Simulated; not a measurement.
Sn, one cell by several methods

```yaml
crystal:
  lattice:
    - [-1.59075, 1.59075, 2.91565]
    - [1.59075, -1.59075, 2.91565]
    - [1.59075, 1.59075, -2.91565]
  atoms:
    - { symbol: Sn, position: [0.00000, 0.00000, 0.00000] }
```

The cell is COD entry 1540069, as deposited and not checked against the literature; nothing was relaxed.

No spin–orbit coupling, which matters for the heavy atoms here.

All numbers are computed: DFT, r2SCAN, PAW with the program's default frozen-core files, scalar-relativistic; DFT, r2SCAN, all-electron LAPW, scalar-relativistic.

For PAW: a Γ-centred 18×18×18 k mesh, Fermi–Dirac smearing of 0.03 eV, cutoff 500 eV, no spin polarisation; the PAW files were made with PBE, and the program remakes their frozen cores for this functional. LAPW targets a basis error of 1 meV/atom. The runs share mesh, smearing and spin set-up. Plane-wave (PAW) pressures include the program's estimate of the Pulay term.

Stress and pressure are positive in compression.

Levels count from the Fermi level.

| quantity | PAW | LAPW |
| --- | --- | --- |
| pressure (GPa) | -2.80 | -2.79 |
| stress xx (GPa) | -2.39 | -2.38 |
| stress zz (GPa) | -3.62 | -3.61 |
| highest filled level at Γ (eV) | -11.136 | -11.133 |
| lowest empty level at Γ (eV) | 6.038 | 6.040 |
| highest filled level at P (eV) | -1.634 | -1.635 |
| lowest empty level at P (eV) | 1.242 | 1.241 |

Timing: of two timed runs behind this, the shorter took 19 s of wall time and the longer 30 s, on one thread of AMD EPYC 7R13 (Zen 3). Launch command: `dft run input.yaml --threads 1 --pin off --max-ram 2048MiB --backend cpu --events-out ev --progress --plain --runs-dir out`. The hosts were shared with other jobs. The program was a development build.
